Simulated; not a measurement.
# TlI: one input, then a changed one

The geometry is COD entry 9008795, unchecked; take it as a test cell. The listed cell was then made from it by scaling, straining or moving an atom.

First run: DFT, LDA, all-electron LAPW, scalar-relativistic.

Command: `dft run input.yaml --threads 1 --pin off --max-ram 2048MiB --backend cpu --events-out ev --progress --plain --runs-dir out` The run took 21 s on 1 thread of Arm Neoverse V2, on a shared host.

```yaml
crystal:
  lattice:
    - [4.2532431772, 0.0, 0.0]
    - [0.0, 4.2532431772, 0.0]
    - [0.0, 0.0, 4.2532431772]
  atoms:
    - { symbol: Tl, position: [0.0, 0.0, 0.0] }
    - { symbol: I, position: [0.5, 0.5, 0.5] }
kpoints:
  mp_grid: { grid: [6, 6, 6] }
scf:
  occupations: { method: fermi_dirac, width: 0.02 }
hamiltonian:
  xc: lda
  pseudopotentials: { kind: all_electron, lapw: { basis_error: 0.001 } }
output:
  forces: true
  stress: true
relax:
  f_tol: 0.005
  max_steps: 80
  cell: {}
```

Result: converged; relaxed volume 33.580 Å³/atom; 36 SCF iterations in all.

Spin–orbit coupling is left out, though it moves levels of the heavy atoms by tenths of an eV or more.

A second run of a changed input logged this at its end:

```
Error: inconsistent input (scf.n_extra_bands, scf.occupations.method): n_bands = 30 leaves no empty band above the 30 bands per channel that the deck's 60 electrons occupy, and the occupations search for the Fermi level (a smearing at a finite width, or tetrahedra): a level found among occupied bands alone can fill a metal as an insulator; raise scf.n_extra_bands until at least 31 bands are solved (omitted, it auto-derives to 39) (see scf.n_extra_bands in the input reference)
```

Problem. What was wrong with the input?

Solution. Too few bands, by this change (others could give a like log):
```diff
@@ -10,5 +10,7 @@
   mp_grid: { grid: [6, 6, 6] }
 scf:
-  occupations: { method: fermi_dirac, width: 0.02 }
+  occupations: { method: fermi_dirac, width: 0.3 }
+  n_extra_bands: 0
+  max_iter: 75
 hamiltonian:
   xc: lda
```
